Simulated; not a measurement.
Where the states of ZrIr3 lie

```
Zr Ir
1.0
     3.94000    0.00000    0.00000
     0.00000    3.94000    0.00000
     0.00000    0.00000    3.94000
Zr Ir
1 3
Direct
  0.00000 0.00000 0.00000
  0.00000 0.50000 0.50000
  0.50000 0.00000 0.50000
  0.50000 0.50000 0.00000
```

The geometry is COD entry 1523584, unchecked; take it as a test cell.

Spin polarisation is left out, and whether a magnetic state lies lower isn't shown here.

Spin–orbit coupling is left out, though it moves levels of the heavy atoms by tenths of an eV or more.

These are results of an electronic-structure code, DFT, PBE, all-electron LAPW, scalar-relativistic, not measurements.

Sampling and basis: a Γ-centred 9×9×9 k mesh, Fermi–Dirac smearing of 0.03 eV, basis error target 1 meV/atom, no spin polarisation.

States per eV and cell, averaged over 0.4 eV, from -9.0 to 6.8 eV, with energies (bin centres) from the Fermi level; empty bins are left out. The partial columns, the largest 3 alone, are projections on Löwdin-orthogonalised atomic shells (those that the program's projection atoms carry: the occupied ones and, for some elements, an empty d or f shell; other empty shells have no column), summed over atoms of an element. Weights on diffuse s and p shells depend on that basis and aren't pure angular character.

| E (eV) | total | Ir 5d | Zr 4d | Ir 6s |
| --- | --- | --- | --- | --- |
| -8.9 | 0.05 | 0.00 | 0.00 | 0.03 |
| -8.5 | 0.17 | 0.01 | 0.00 | 0.11 |
| -8.1 | 0.26 | 0.01 | 0.00 | 0.17 |
| -7.7 | 0.35 | 0.02 | 0.00 | 0.23 |
| -7.3 | 0.48 | 0.05 | 0.01 | 0.32 |
| -6.9 | 0.69 | 0.10 | 0.02 | 0.44 |
| -6.5 | 1.68 | 0.54 | 0.16 | 0.85 |
| -6.1 | 1.84 | 0.86 | 0.27 | 0.63 |
| -5.7 | 2.85 | 1.71 | 0.46 | 0.54 |
| -5.3 | 5.62 | 3.67 | 0.78 | 0.83 |
| -4.9 | 5.50 | 4.35 | 0.52 | 0.36 |
| -4.5 | 4.93 | 4.13 | 0.42 | 0.15 |
| -4.1 | 3.49 | 3.01 | 0.28 | 0.06 |
| -3.7 | 4.79 | 4.06 | 0.44 | 0.12 |
| -3.3 | 4.46 | 3.80 | 0.38 | 0.15 |
| -2.9 | 5.44 | 4.52 | 0.42 | 0.31 |
| -2.5 | 4.44 | 3.61 | 0.33 | 0.29 |
| -2.1 | 8.13 | 6.64 | 0.90 | 0.33 |
| -1.7 | 4.80 | 4.00 | 0.52 | 0.14 |
| -1.3 | 5.47 | 4.51 | 0.55 | 0.16 |
| -0.9 | 5.16 | 4.33 | 0.43 | 0.13 |
| -0.5 | 4.16 | 3.03 | 0.55 | 0.15 |
| -0.1 | 3.38 | 2.42 | 0.45 | 0.11 |
| 0.3 | 1.79 | 1.34 | 0.17 | 0.07 |
| 0.7 | 1.59 | 1.29 | 0.12 | 0.05 |
| 1.1 | 2.18 | 2.00 | 0.11 | 0.02 |
| 1.5 | 1.03 | 0.91 | 0.08 | 0.01 |
| 1.9 | 0.48 | 0.24 | 0.14 | 0.03 |
| 2.3 | 2.05 | 0.68 | 1.06 | 0.14 |
| 2.7 | 6.29 | 2.09 | 3.46 | 0.34 |
| 3.1 | 4.81 | 1.82 | 2.29 | 0.49 |
| 3.5 | 5.20 | 1.96 | 2.40 | 0.53 |
| 3.9 | 1.59 | 0.38 | 0.86 | 0.22 |
| 4.3 | 1.68 | 0.35 | 0.99 | 0.14 |
| 4.7 | 1.33 | 0.26 | 0.81 | 0.08 |
| 5.1 | 1.15 | 0.23 | 0.64 | 0.07 |
| 5.5 | 0.92 | 0.19 | 0.50 | 0.05 |
| 5.9 | 0.53 | 0.09 | 0.23 | 0.03 |
| 6.3 | 0.80 | 0.10 | 0.27 | 0.05 |
| 6.7 | 1.88 | 0.20 | 0.54 | 0.28 |

Problem. Which of the resolved shells contributes most within 0.3 eV of the Fermi level?

Solution. Ir 5d, with 73 % of all states there; Zr 4d follows with 12 %.

Problem. Where is the centre of the filled Ir 5d states between -14 eV and the top of the filled states?

Solution. -2.92 eV from the Fermi level.

Time and hardware: the run behind this (4 atoms in its input) took 2.6 min of wall time on one thread (processor not recorded). Command: `dft run input.yaml --threads 1 --pin off --max-ram 3072MiB --backend cpu --events-out ev --progress --plain --runs-dir out`. The program was a development build.
